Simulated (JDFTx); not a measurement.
# NbRu (Pm-3m) in JDFTx: convergence with k mesh

Aim: find how far k mesh must go before the results for NbRu settle, at PBE. This setting moves, with any that are tied to it; all else stays.

All numbers are computed with JDFTx 1.7.0 (patched build); they aren't measurements. Logs are shortened: lines on timing, memory, paths and dates and some standing lists are left out, and cuts for length are marked. The log counts tension as positive stress, the text compression.

## 1. The structure

Symmetry: Pm-3m, No. 221, cubic system. Conventional cell: a = 3.184 Å, b = 3.184 Å, c = 3.184 Å, α = 90.00°, β = 90.00°, γ = 90.00°. Ru (site symmetry m-3m) has 8 Nb at 2.76 Å as nearest neighbours. Nb (site symmetry m-3m) is surrounded by 8 Ru at 2.76 Å.

## 2. With k mesh 1 × 1 × 1

File NbRu.in:

```
include NbRu.lattice
coords-type Lattice
include NbRu.ionpos

ion-species pseudo/Ru.upf
ion-species pseudo/Nb.upf
elec-cutoff 40
elec-ex-corr gga-PBE
kpoint-folding 1 1 1
elec-smearing Gauss 0.0018374661
elec-n-bands 21
electronic-SCF nIterations 100 energyDiffThreshold 1e-09
electronic-minimize nIterations 30 energyDiffThreshold 1e-7
converge-empty-states yes
forces-output-coords Cartesian

dump-name run.$VAR
dump End Ecomponents EigStats BandEigs Kpoints Forces Stress
```

File NbRu.lattice:

```
lattice \
    6.0168879808     0.0000000000     0.0000000000 \
    0.0000000000     6.0168879808     0.0000000000 \
    0.0000000000     0.0000000000     6.0168879808
```

File NbRu.ionpos:

```
ion Ru     0.5000000000     0.5000000000     0.5000000000 1
ion Nb     0.0000000000     0.0000000000     0.0000000000 1
```

Potentials or basis: SPMS-PBE-1.0.

Command:

```
$ jdftx -c 1 -i NbRu.in -o NbRu.out
```

What it wrote:

```text
*************** JDFTx 1.7.0 (patched build) ***************

[... 9 lines left out ...]
---------- Initializing the Grid ----------
R =
[      6.01689            0            0  ]
[            0      6.01689            0  ]
[            0            0      6.01689  ]
unit cell volume = 217.829
G =
[    1.04426          0          0  ]
[          0    1.04426          0  ]
[          0          0    1.04426  ]
Minimum fftbox size, Smin = [  36  36  36  ]
Chosen fftbox size, S = [  36  36  36  ]

---------- Exchange Correlation functional ----------
Initalized PBE GGA exchange.
Initalized PBE GGA correlation.

---------- Setting up pseudopotentials ----------
Width of ionic core gaussian charges (only for fluid interactions / plotting) set to 0

Reading pseudopotential file 'pseudo/Ru.upf':
  'Ru' pseudopotential, 'PBE' functional
  Generated using ONCVPSP code by D. R. Hamann
  16 valence electrons, 4 orbitals, 6 projectors, 1001 radial grid points, with lMax = 2
    4S    l: 0   occupation:  2.0   eigenvalue: -2.806593
    4P    l: 1   occupation:  6.0   eigenvalue: -1.705763
    4D    l: 2   occupation:  7.0   eigenvalue: -0.191184
    5S    l: 0   occupation:  1.0   eigenvalue: -0.155807
  Core radius for overlap checks: 2.27 bohrs.

Reading pseudopotential file 'pseudo/Nb.upf':
  'Nb' pseudopotential, 'PBE' functional
  Generated using ONCVPSP code by D. R. Hamann
  13 valence electrons, 4 orbitals, 6 projectors, 1001 radial grid points, with lMax = 2
    4S    l: 0   occupation:  2.0   eigenvalue: -2.145937
    4P    l: 1   occupation:  6.0   eigenvalue: -1.268628
    4D    l: 2   occupation:  4.0   eigenvalue: -0.111731
    5S    l: 0   occupation:  1.0   eigenvalue: -0.146340
  Core radius for overlap checks: 1.64 bohrs.

Initialized 2 species with 2 total atoms.

Folded 1 k-points by 1x1x1 to 1 k-points.

---------- Setting up k-points, bands, fillings ----------
No reducable k-points.
Computing the number of bands and number of electrons
Calculating initial fillings.
nElectrons:  29.000000   nBands: 21   nStates: 1

----- Setting up reduced wavefunction bases (one per k-point) -----
average nbasis = 2601.000 , ideal nbasis = 2632.084

---------- Setting up ewald sum ----------
Optimum gaussian width for ewald sums = 2.138505 bohr.
Real space sum over 1331 unit cells with max indices [  5  5  5  ]
Reciprocal space sum over 2197 terms with max indices [  6  6  6  ]

---------- Allocating electronic variables ----------
Initializing wave functions:  linear combination of atomic orbitals
Note: number of bands (21) exceeds available atomic orbitals (20)
Ru pseudo-atom occupations:   s ( 2 0 )  p ( 6 )  d ( 8 )
Nb pseudo-atom occupations:   s ( 2 2 )  p ( 6 )  d ( 3 )
	FillingsUpdate:  mu: +1.150674056  nElectrons: 29.000000
LCAOMinimize: Iter:   0  F: -148.4336496405663297  |grad|_K:  2.972e-01  alpha:  1.000e+00
	FillingsUpdate:  mu: +1.152021370  nElectrons: 29.000000
LCAOMinimize: Iter:   1  F: -150.7790256833048090  |grad|_K:  8.540e-02  alpha:  5.112e-01  linmin:  2.305e-01  cgtest: -3.317e+00
LCAOMinimize: 	Bad step direction: g.d > 0.
[... 26 lines of inner loops ...]
LCAOMinimize: Encountered beta<0, resetting CG.
	FillingsUpdate:  mu: +0.810983831  nElectrons: 29.000000
LCAOMinimize: Iter:  11  F: -153.2528464161264594  |grad|_K:  4.915e-07  alpha:  2.281e-01  linmin: -1.062e-01  cgtest:  2.608e-01
LCAOMinimize: Converged (|Delta F|<1.000000e-06 for 2 iters).

-------- Electronic minimization -----------
Will mix electronic density at each iteration.
	FillingsUpdate:  mu: +0.810983831  nElectrons: 29.000000
	FillingsUpdate:  mu: +0.808448811  nElectrons: 29.000000
SCF: Cycle:  0   F: -153.269595701363727   dF: -1.675e-02   |Residual|: 4.552e-02   |deigs|: 1.346e-01
	FillingsUpdate:  mu: +0.803417806  nElectrons: 29.000000
SCF: Cycle:  1   F: -153.268887399180613   dF: +7.083e-04   |Residual|: 2.673e-02   |deigs|: 8.562e-03
	FillingsUpdate:  mu: +0.802649955  nElectrons: 29.000000
SCF: Cycle:  2   F: -153.269890310823797   dF: -1.003e-03   |Residual|: 2.412e-02   |deigs|: 4.633e-03
	FillingsUpdate:  mu: +0.800701159  nElectrons: 29.000000
SCF: Cycle:  3   F: -153.271197337785196   dF: -1.307e-03   |Residual|: 4.096e-03   |deigs|: 3.238e-03
	FillingsUpdate:  mu: +0.801162691  nElectrons: 29.000000
SCF: Cycle:  4   F: -153.271197490232083   dF: -1.524e-07   |Residual|: 1.751e-03   |deigs|: 7.536e-04
	FillingsUpdate:  mu: +0.800917729  nElectrons: 29.000000
SCF: Cycle:  5   F: -153.271200668800532   dF: -3.179e-06   |Residual|: 3.303e-04   |deigs|: 3.248e-04
	FillingsUpdate:  mu: +0.800863125  nElectrons: 29.000000
SCF: Cycle:  6   F: -153.271200771229104   dF: -1.024e-07   |Residual|: 1.245e-04   |deigs|: 7.898e-05
	FillingsUpdate:  mu: +0.800880613  nElectrons: 29.000000
SCF: Cycle:  7   F: -153.271200791534852   dF: -2.031e-08   |Residual|: 2.603e-05   |deigs|: 2.540e-05
	FillingsUpdate:  mu: +0.800883659  nElectrons: 29.000000
SCF: Cycle:  8   F: -153.271200796398574   dF: -4.864e-09   |Residual|: 1.662e-05   |deigs|: 4.726e-06
	FillingsUpdate:  mu: +0.800883750  nElectrons: 29.000000
SCF: Cycle:  9   F: -153.271200798015997   dF: -1.617e-09   |Residual|: 1.859e-05   |deigs|: 1.352e-07
	FillingsUpdate:  mu: +0.800882773  nElectrons: 29.000000
SCF: Cycle: 10   F: -153.271200798582299   dF: -5.663e-10   |Residual|: 3.442e-05   |deigs|: 1.544e-06
	FillingsUpdate:  mu: +0.800882528  nElectrons: 29.000000
SCF: Cycle: 11   F: -153.271200798831671   dF: -2.494e-10   |Residual|: 1.515e-05   |deigs|: 5.245e-07
SCF: Converged (|Delta E|<1.000000e-09 for 2 iters).

Setting wave functions to eigenvectors of Hamiltonian
Converging empty states (this may take a while): |deigs|: 5.094e-06

# Stress tensor in Cartesian coordinates [Eh/a0^3]:
[    0.0011432            0            0  ]
[            0    0.0011432            0  ]
[            0            0    0.0011432  ]

# Ionic positions in lattice coordinates:
ion Ru   0.500000000000000   0.500000000000000   0.500000000000000 1
ion Nb   0.000000000000000   0.000000000000000   0.000000000000000 1

# Forces in Cartesian coordinates:
force Ru   0.000000000000000  -0.000000000000000   0.000000000000000 1
force Nb   0.000000000000000  -0.000000000000000   0.000000000000000 1

# Energy components:
   Eewald =     -127.9279917810799674
       EH =       24.4297996017427863
     Eloc =      -92.2490212183023033
      Enl =       13.3991432061131697
      Exc =      -30.1571120934181707
 Exc_core =       10.4162103551238623
       KE =       48.8210741890006616
-------------------------------------
     Etot =     -153.2678977408199614
       TS =        0.0033030580117077
-------------------------------------
        F =     -153.2712007988316714

IonicMinimize: Iter:   0  F: -153.271200798831671  |grad|_K:  2.061e-42
IonicMinimize: Converged (|grad|_K<1.000000e-04).

#--- Lowdin population analysis ---
# oxidation-state Ru -0.081
# oxidation-state Nb +0.089

Dumping 'run.eigStats' ...
	eMin: -1.897853 at state 0 ( [ +0.000000 +0.000000 +0.000000 ] spin 0 )
	HOMO: +0.690773 at state 0 ( [ +0.000000 +0.000000 +0.000000 ] spin 0 )
	mu  : +0.800885
	LUMO: +0.802638 at state 0 ( [ +0.000000 +0.000000 +0.000000 ] spin 0 )
	eMax: +1.071444 at state 0 ( [ +0.000000 +0.000000 +0.000000 ] spin 0 )
	HOMO-LUMO gap: +0.111865
	Optical gap  : +0.111865 at state 0 ( [ +0.000000 +0.000000 +0.000000 ] spin 0 )
Done!
[note: the HOMO, LUMO and gaps printed at the end count levels as full or empty at half filling, so they show a gap where a level is partly filled]
[note: mu as printed may lie anywhere between the filled and the empty levels]
```

Run time: 3.1 s. Hardware: 1 thread of Arm Neoverse V2, shared host; peak memory 0.05 GiB.

What came out:

```yaml
Free_energy: -4170.7218 eV
Pressure: -33.6 GPa
Loewdin_charges: Ru -0.08; Nb +0.09 e
```

## 3. With k mesh 2 × 2 × 2

Changes to NbRu.in since step 2:

```diff
@@ -8,3 +8,3 @@
 elec-ex-corr gga-PBE
-kpoint-folding 1 1 1
+kpoint-folding 2 2 2
 elec-smearing Gauss 0.0018374661
```

NbRu.lattice is that of step 2.

NbRu.ionpos is that of step 2.

Potentials or basis: SPMS-PBE-1.0.

Command:

```
$ jdftx -c 1 -i NbRu.in -o NbRu.out
```

Run time: 16 s. Hardware: 1 thread of Arm Neoverse V2, shared host; peak memory 0.05 GiB.

Results:

```
Free energy            : -4162.0748 eV
Pressure               : -2.5 GPa
Band gap on the k mesh : none (metal or under the smearing width)
```

## 4. With k mesh 3 × 3 × 3

Changes to NbRu.in since step 3:

```diff
@@ -8,3 +8,3 @@
 elec-ex-corr gga-PBE
-kpoint-folding 2 2 2
+kpoint-folding 3 3 3
 elec-smearing Gauss 0.0018374661
```

NbRu.lattice is that of step 3.

NbRu.ionpos is that of step 3.

Command:

```
$ jdftx -c 1 -i NbRu.in -o NbRu.out
```

Run time: 9.7 s. Hardware: 1 thread of Arm Neoverse V2, shared host; peak memory 0.05 GiB.

What came out:

* Free energy: -4163.6996 eV
* Pressure: -2.9 GPa
* Band gap on the k mesh: none (metal or under the smearing width)

## 5. With k mesh 4 × 4 × 4

Changes to NbRu.in since step 4:

```diff
@@ -8,3 +8,3 @@
 elec-ex-corr gga-PBE
-kpoint-folding 3 3 3
+kpoint-folding 4 4 4
 elec-smearing Gauss 0.0018374661
```

NbRu.lattice is that of step 4.

NbRu.ionpos is that of step 4.

Command:

```
$ jdftx -c 1 -i NbRu.in -o NbRu.out
```

Run time: 23 s. Hardware: 1 thread of Arm Neoverse V2, shared host; peak memory 0.06 GiB.

Results:

* Free energy: -4163.3636 eV
* Pressure: -1.1 GPa
* Band gap on the k mesh: none (metal or under the smearing width)

## 6. With k mesh 5 × 5 × 5

Changes to NbRu.in since step 5:

```diff
@@ -8,3 +8,3 @@
 elec-ex-corr gga-PBE
-kpoint-folding 4 4 4
+kpoint-folding 5 5 5
 elec-smearing Gauss 0.0018374661
```

NbRu.lattice is that of step 5.

NbRu.ionpos is that of step 5.

Potentials or basis: SPMS-PBE-1.0.

Command:

```
$ jdftx -c 1 -i NbRu.in -o NbRu.out
```

It took 23 s on 1 thread of Arm Neoverse V2, shared host; peak memory 0.06 GiB.

The run converged. Its results:

| Property | Result |
| --- | --- |
| Free energy | -4163.4848 eV |
| Pressure | -2.4 GPa |
| Band gap on the k mesh | none (metal or under the smearing width) |

## 7. With k mesh 6 × 6 × 6

Changes to NbRu.in since step 6:

```diff
@@ -8,3 +8,3 @@
 elec-ex-corr gga-PBE
-kpoint-folding 5 5 5
+kpoint-folding 6 6 6
 elec-smearing Gauss 0.0018374661
```

NbRu.lattice is that of step 6.

NbRu.ionpos is that of step 6.

Command:

```
$ jdftx -c 1 -i NbRu.in -o NbRu.out
```

Run time: 47 s. Hardware: 1 thread of Arm Neoverse V2, shared host; peak memory 0.08 GiB.

The run converged. Its results:

* Free energy: -4163.4303 eV
* Pressure: -1.5 GPa
* Band gap on the k mesh: none (metal or under the smearing width)

## 8. With k mesh 8 × 8 × 8

Changes to NbRu.in since step 7:

```diff
@@ -8,3 +8,3 @@
 elec-ex-corr gga-PBE
-kpoint-folding 6 6 6
+kpoint-folding 8 8 8
 elec-smearing Gauss 0.0018374661
```

NbRu.lattice is that of step 7.

NbRu.ionpos is that of step 7.

Command:

```
$ jdftx -c 1 -i NbRu.in -o NbRu.out
```

Run time: 82 s. Hardware: 1 thread of Arm Neoverse V2, shared host; peak memory 0.12 GiB.

Results (log left out):

| Quantity | Value |
| --- | --- |
| Free energy | -4163.4269 eV |
| Pressure | -1.8 GPa |
| Band gap on the k mesh | none (metal or under the smearing width) |

## 9. With k mesh 10 × 10 × 10

Changes to NbRu.in since step 8:

```diff
@@ -8,3 +8,3 @@
 elec-ex-corr gga-PBE
-kpoint-folding 8 8 8
+kpoint-folding 10 10 10
 elec-smearing Gauss 0.0018374661
```

NbRu.lattice is that of step 8.

NbRu.ionpos is that of step 8.

Potentials or basis: SPMS-PBE-1.0.

Command:

```
$ jdftx -c 1 -i NbRu.in -o NbRu.out
```

Run time: 2.1 min. Hardware: 1 thread of Arm Neoverse V2, shared host; peak memory 0.17 GiB.

The run converged. Its results:

| Quantity | Value |
| --- | --- |
| Free energy | -4163.4385 eV |
| Pressure | -1.9 GPa |
| Band gap on the k mesh | none (metal or under the smearing width) |

## 10. Result

| k mesh | energy less the tightest run, at zero smearing (meV/atom) | pressure (GPa) | SCF cycles | CPU time (s) | peak memory (GiB) |
| --- | --- | --- | --- | --- | --- |
| 1 × 1 × 1 | -3623.87 | -33.63 | 12 | 3.1 | 0.05 |
| 2 × 2 × 2 | 694.19 | -2.51 | 33 | 16 | 0.05 |
| 3 × 3 × 3 | -129.27 | -2.89 | 14 | 9.7 | 0.05 |
| 4 × 4 × 4 | 39.41 | -1.13 | 14 | 23 | 0.06 |
| 5 × 5 × 5 | -22.21 | -2.38 | 14 | 23 | 0.06 |
| 6 × 6 × 6 | 3.66 | -1.49 | 14 | 47 | 0.08 |
| 8 × 8 × 8 | 6.32 | -1.79 | 14 | 82 | 0.12 |
| 10 × 10 × 10 | 0.00 | -1.88 | 14 | 120 | 0.17 |

Against the tightest run, the pressure stays within 0.1 GPa from 8 × 8 × 8 on. Not settled before the last step: the energy (to 1 meV/atom). Meshes of other sizes hit other points, so gaps and Fermi surfaces needn't settle smoothly. The tightest run that finished is the yardstick and may itself not be fully converged.
